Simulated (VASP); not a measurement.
Something may be wrong with this VASP 6.6.1 calculation of TlF.

POSCAR

```
TlF
1.0
    0.0000000000      2.7475000000      3.0400000000
    2.5900000000      0.0000000000      3.0400000000
    2.5900000000      2.7475000000      0.0000000000
Tl F
1 1
Direct
    0.0000000000      0.0000000000      0.0000000000
    0.5000000000      0.5000000000      0.5000000000
```

INCAR.step1

```
PREC = Accurate
ENCUT = 45
EDIFF = 1E-6
ISMEAR = -1
SIGMA = 0.05
LREAL = F
LASPH = T
NELM = 93
ALGO = Normal
ISIF = 2
LWAVE = F
LCHARG = T
GGA = PE
```

Contents of KPOINTS.step1:

```
regular mesh
0
Gamma
  8 8 8
```

INCAR.step2

```
PREC = Accurate
ENCUT = 45
EDIFF = 1E-6
ISMEAR = 0
SIGMA = 0.05
LREAL = F
LASPH = T
NELM = 93
ALGO = Normal
ISIF = 2
LWAVE = F
LCHARG = F
GGA = PE
ICHARG = 11
```

The input KPOINTS.step2:

```
path GYCDXGZD1HC,C1Z,XH1,HY,LG
10
line-mode
reciprocal
 0.0000000000  0.0000000000  0.0000000000  G
 0.5000000000  0.0000000000  0.5000000000  Y

 0.5000000000  0.0000000000  0.5000000000  Y
 0.5000000000  0.2093056757  0.7093056757  C

 0.5000000000  0.2093056757  0.7093056757  C
 0.1728759861  0.5000000000  0.6728759861  D

 0.1728759861  0.5000000000  0.6728759861  D
 0.0000000000  0.5000000000  0.5000000000  X

 0.0000000000  0.5000000000  0.5000000000  X
 0.0000000000  0.0000000000  0.0000000000  G

 0.0000000000  0.0000000000  0.0000000000  G
 0.5000000000  0.5000000000  0.0000000000  Z

 0.5000000000  0.5000000000  0.0000000000  Z
 0.8271240139  0.5000000000  0.3271240139  D1

 0.8271240139  0.5000000000  0.3271240139  D1
 0.7883557688  0.2883557688  0.5000000000  H

 0.7883557688  0.2883557688  0.5000000000  H
 0.5000000000  0.2093056757  0.7093056757  C

 0.5000000000  0.7906943243  0.2906943243  C1
 0.5000000000  0.5000000000  0.0000000000  Z

 0.0000000000  0.5000000000  0.5000000000  X
 0.2116442312  0.7116442312  0.5000000000  H1

 0.7883557688  0.2883557688  0.5000000000  H
 0.5000000000  0.0000000000  0.5000000000  Y

 0.5000000000  0.5000000000  0.5000000000  L
 0.0000000000  0.0000000000  0.0000000000  G
```

Potentials or basis: VASP PAW PBE potentials, release 64 (Tl_d, F).

Command:

```sh
$ cat potpaw_PBE.64/Tl_d/POTCAR potpaw_PBE.64/F/POTCAR > POTCAR
$ cp INCAR.step1 INCAR
$ cp KPOINTS.step1 KPOINTS
$ mpirun -np 1 vasp_std > vasp.out
$ cp INCAR.step2 INCAR
$ cp KPOINTS.step2 KPOINTS
$ mpirun -np 1 vasp_std > vasp.out
```

OUTCAR:

```text
PREC = Accurate
   ENCUT = 45
   EDIFF = 1E-6
   ISMEAR = 0
   LREAL = F
   LASPH = T
   NELM = 93
   ISIF = 2
   GGA = PE
   ICHARG = 11

 ion  position               nearest neighbor table
   1  0.000  0.000  0.000-   2 2.59   2 2.59   2 2.75   2 2.75
   2  0.500  0.500  0.500-   1 2.59   1 2.59   1 2.75   1 2.75

  LATTYP: Found a face centered orthorhombic cell.
 ALAT       =     5.1800000000
[... 193 lines left out ...]

  FORCE on cell =-STRESS in cart. coord.  units (eV):
  Direction    XX          YY          ZZ          XY          YZ          ZX
  --------------------------------------------------------------------------------------
  -------------------------------------------------------------------------------------
  Total     -300.1329161   -295.1998944   -263.9752508     -0.0000000      0.0000000      0.0000000
  in kB   -11114.3268857 -10931.6504372  -9775.3597498     -0.0000000      0.0000000      0.0000000
  external PRESSURE =  -10607.1123576 kB  Pullay stress =       0.0000000 kB

 VOLUME and BASIS-vectors are now :
 -----------------------------------------------------------------------------
  energy-cutoff  :       45.00
  volume of cell :       43.27
      direct lattice vectors                 reciprocal lattice vectors
     0.000000000  2.747500000  3.040000000    -0.193050193  0.181983621  0.164473684
     2.590000000  0.000000000  3.040000000     0.193050193 -0.181983621  0.164473684
     2.590000000  2.747500000  0.000000000     0.193050193  0.181983621 -0.164473684

 POSITION                                       TOTAL-FORCE (eV/Angst)
 -----------------------------------------------------------------------------------
      0.00000      0.00000      0.00000         0.000000      0.000000     -0.000000
      2.59000      2.74750      3.04000        -0.000000     -0.000000      0.000000
 -----------------------------------------------------------------------------------
    total drift:                                0.000000      0.000000      0.000000

  FREE ENERGIE OF THE ION-ELECTRON SYSTEM (eV)
  ---------------------------------------------------
  free  energy   TOTEN  =       214.8371897935 eV

  energy  without entropy=      214.8399140742  energy(sigma->0) =      214.83855193
```

On the terminal:

```text
POSCAR found type information on POSCAR TlF
 POSCAR found :  2 types and       2 ions
 scaLAPACK will be used
 LDA part: xc-table for (Slater+PW92), standard interpolation
 WARNING: stress and forces are not correct
 POSCAR, INCAR and KPOINTS ok, starting setup
 FFT: planning ... GRIDC
 FFT: planning ... GRID_SOFT
 FFT: planning ... GRID
 WAVECAR not read
 charge density read from file: CHGCAR, unknown
 WARNING: random wavefunctions but no delay for mixing, default for NELMDL
 entering main loop
```

Question: What happened, and what is wrong with the input?

Answer: Self-consistency was reached. The input holds a flaw that was put in on purpose: cutoff typed in rydberg (ENCUT = 45). The program doesn't stop on it, so the numbers can't be trusted though the run ends normally.

Of two timed runs behind this (PBE band structure; inputs of 2 atoms), the shorter needed 4.1 s of wall time and the longer 1.7 min, on one MPI rank of Intel Xeon 6975P-C (Granite Rapids). The hosts were shared with other jobs.
